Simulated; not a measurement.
# GaAsO4: the cost of one run

Program: an electronic-structure code. Level of theory: DFT, PBE, plane-wave PAW, default files, scalar-relativistic, as far as a step names no other. These are calculated values, not measurements.

1 further run of the same task is left out (it didn't finish).

**1. The starting structure**

The structure is trigonal, space group P3_121 (No. 152). The conventional cell has a = 5.007 Å, b = 5.007 Å, c = 11.391 Å, α = 90.00°, β = 90.00°, γ = 120.00°. Around Ga (site symmetry 2) lie 4 O at 1.82 to 1.83 Å. As (site symmetry 2) is surrounded by 4 O at 1.67 to 1.68 Å. O (site symmetry 1) is surrounded by 1 As at 1.68 Å and 1 Ga at 1.82 Å. O (site symmetry 1) has 1 As at 1.67 Å and 1 Ga at 1.83 Å as nearest neighbours.

Coordinates:

```cif
data_structure
_symmetry_space_group_name_H-M 'P 1'
_symmetry_Int_Tables_number 1
_cell_length_a 5.0070
_cell_length_b 5.0070
_cell_length_c 11.3910
_cell_angle_alpha 90.000
_cell_angle_beta 90.000
_cell_angle_gamma 120.000
_cell_volume 247.31
loop_
_atom_site_label
_atom_site_type_symbol
_atom_site_fract_x
_atom_site_fract_y
_atom_site_fract_z
_atom_site_occupancy
Ga1 Ga 0.45230 0.00000 0.33333 1
Ga2 Ga 0.00000 0.45230 0.66667 1
Ga3 Ga 0.54770 0.54770 0.00000 1
As1 As 0.44960 0.00000 0.83333 1
As2 As 0.00000 0.44960 0.16667 1
As3 As 0.55040 0.55040 0.50000 1
O1 O 0.40000 0.31500 0.38380 1
O2 O 0.68500 0.08500 0.71713 1
O3 O 0.91500 0.60000 0.05047 1
O4 O 0.31500 0.40000 0.61620 1
O5 O 0.08500 0.68500 0.28287 1
O6 O 0.60000 0.91500 0.94953 1
O7 O 0.40000 0.29300 0.87200 1
O8 O 0.70700 0.10700 0.20533 1
O9 O 0.89300 0.60000 0.53867 1
O10 O 0.29300 0.40000 0.12800 1
O11 O 0.10700 0.70700 0.79467 1
O12 O 0.60000 0.89300 0.46133 1
```

**2. Gradients at the starting positions**

File input.yaml:

```yaml
crystal:
  lattice:
    - [5.007, 0.0, 0.0]
    - [-2.5035, 4.3361891967, 0.0]
    - [0.0, 0.0, 11.391]
  atoms:
    - { symbol: Ga, position: [0.4523, 0.0, 0.3333333333] }
    - { symbol: Ga, position: [0.0, 0.4523, 0.6666666667] }
    - { symbol: Ga, position: [0.5477, 0.5477, 0.0] }
    - { symbol: As, position: [0.4496, 0.0, 0.8333333333] }
    - { symbol: As, position: [0.0, 0.4496, 0.1666666667] }
    - { symbol: As, position: [0.5504, 0.5504, 0.5] }
    - { symbol: O, position: [0.4, 0.315, 0.3838] }
    - { symbol: O, position: [0.685, 0.085, 0.7171333333] }
    - { symbol: O, position: [0.915, 0.6, 0.0504666667] }
    - { symbol: O, position: [0.315, 0.4, 0.6162] }
    - { symbol: O, position: [0.085, 0.685, 0.2828666667] }
    - { symbol: O, position: [0.6, 0.915, 0.9495333333] }
    - { symbol: O, position: [0.4, 0.293, 0.872] }
    - { symbol: O, position: [0.707, 0.107, 0.2053333333] }
    - { symbol: O, position: [0.893, 0.6, 0.5386666667] }
    - { symbol: O, position: [0.293, 0.4, 0.128] }
    - { symbol: O, position: [0.107, 0.707, 0.7946666667] }
    - { symbol: O, position: [0.6, 0.893, 0.4613333333] }
kpoints:
  mp_grid: { grid: [5, 5, 2] }
scf:
  occupations: { method: fermi_dirac, width: 0.02 }
hamiltonian:
  xc: pbe
  pseudopotentials: { kind: paw }
output:
  forces: true
  stress: true
  populations: true
  efg:
    quadrupole_moments_barn: { Ga: 0.107, As: 0.311, O: -0.02558 }
    contact_densities: true
```

Run with:

```bash
dft run input.yaml --threads 1 --pin off --max-ram 2560MiB --backend cpu --events-out ev --progress --plain --runs-dir out
```

**Question.** How long does this run take on 1 thread of Arm Neoverse V2, shared host, and how much memory does it need?

About 34 s, with a peak of 0.56 GiB.
